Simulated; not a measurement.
Input of a run:

input.yaml

```yaml
crystal:
  lattice:
    - [0.0, 2.23455, 2.23455]
    - [2.23455, 0.0, 2.23455]
    - [2.23455, 2.23455, 0.0]
  atoms:
    - { symbol: Nb, position: [0.0, 0.0, 0.0] }
    - { symbol: C, position: [0.5, 0.5, 0.5] }
hamiltonian:
  xc: revpbe
  pseudopotentials: { kind: paw }
  dispersion: d4
kpoints:
  mp_grid: { grid: [10, 10, 10] }
scf:
  occupations: { method: fermi_dirac, width: 0.05 }
output:
  forces: true
  stress: true
relax:
  f_tol: 0.01
  max_steps: 40
  cell: { stress_tol: 0.05 }
```

Potentials or basis: built-in PAW.

Command:

```sh
$ dft run input.yaml --threads 2 --pin off --max-ram 5632MiB --backend cpu --events-out ev --progress --plain --runs-dir out
```

Problem. Estimate the relaxed volume.

Solution. 11.01 Å³/atom.

Problem. Predict the space group after relaxing (to 0.05 Å).

Solution. Fm-3m (No. 225).

Final structure:
```
CELL_PARAMETERS angstrom
0.00000 2.22446 2.22446
2.22446 0.00000 2.22446
2.22446 2.22446 0.00000
ATOMIC_POSITIONS crystal
Nb 0.00000 0.00000 0.00000
C 0.50000 0.50000 0.50000
```

Caveat: pairwise dispersion overbinds metals, which lowers pressure and volume; the PAW data sets come from PBE, with cores solved anew for the run's functional, which leaves a small shift of forces and pressure.

The revPBE+D4 cell relaxation behind this (2 atoms in its input) took 4.9 s (wall time) on 2 threads of Arm Neoverse V1, with a peak memory of 0.29 GiB. The host was shared with other jobs. The program was a development build.
